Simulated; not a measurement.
**LuPO₄: gradients before and after relaxing the atoms**

Start: a structure deposited in the COD, taken as it stands.

Space group I4_1/amd:1 (No. 141); a = 6.7914, c = 5.9585 Å.

| site | Wyckoff | site symmetry | x | y | z |
| --- | --- | --- | --- | --- | --- |
| Lu | 4a | -4m2 | 0.0000 | 0.5000 | 0.2500 |
| P | 4b | -4m2 | 0.0000 | 0.0000 | 0.5000 |
| O | 16h | .m. | 0.0000 | 0.1775 | 0.3410 |

One atom of each set is listed; the run and its k-mesh use a cell of 12 atoms with edges of 5.65, 5.65, 5.65 Å.

The numbers come from a DFT calculation (PBE, plane waves and PAW (field gradients read without the response of the frozen cores, which leaves them typically 4 to 6 % off), scalar-relativistic, 420 eV cutoff, Γ-centred 6×6×6 k-points, Fermi–Dirac smearing 0.02 eV).

The largest force at the start is 0.87 eV/Å. Relaxing the ions at fixed cell moves them by 0.023 Å at most (atom 11, O) and 0.019 Å rms.

```
site  moved (Å)                  first shell before                   first shell after  V_zz before (10²¹ V/m²)  η before
  Lu      0.000                  8 O at 2.26–2.36 Å                  8 O at 2.25–2.34 Å                    -1.99      0.00
   P      0.000                       4 O at 1.53 Å                       4 O at 1.55 Å                    -0.61      0.00
   O      0.023  1 P at 1.53 Å, 2 Lu at 2.26–2.36 Å  1 P at 1.55 Å, 2 Lu at 2.25–2.34 Å                     9.07      0.27
```

Task: How do the gradients change?

Result: 

```csv
site,V_zz after,η after,change of V_zz
Lu,-2.91,0.00,-0.92
P,-0.80,0.00,-0.19
O,9.49,0.21,+0.42
```

The largest change of V_zz is on Lu, from -1.99 to -2.91. In per cent, |V_zz| changes by +46 on Lu, +32 on P, +5 on O (all sites that start above 0.5).

Without spin–orbit coupling the gradients at and beside Lu can be off by some per cent, at some sites by more.
Before: At this cell the PBE pressure is 7 GPa, so with PBE the cell would grow if it were relaxed.
After: At this cell the PBE pressure is 5 GPa, so with PBE the cell would grow if it were relaxed.

Of two timed runs behind this (inputs of 12 atoms), the shorter needed 13 s of wall time and the longer 31 s, on one thread of AMD EPYC 9R14 (Zen 4). Launch command: `dft run input.yaml --threads 1 --pin off --max-ram 3072MiB --backend cpu --events-out ev --progress --plain --runs-dir out`. The hosts were shared, and the program was a development build.
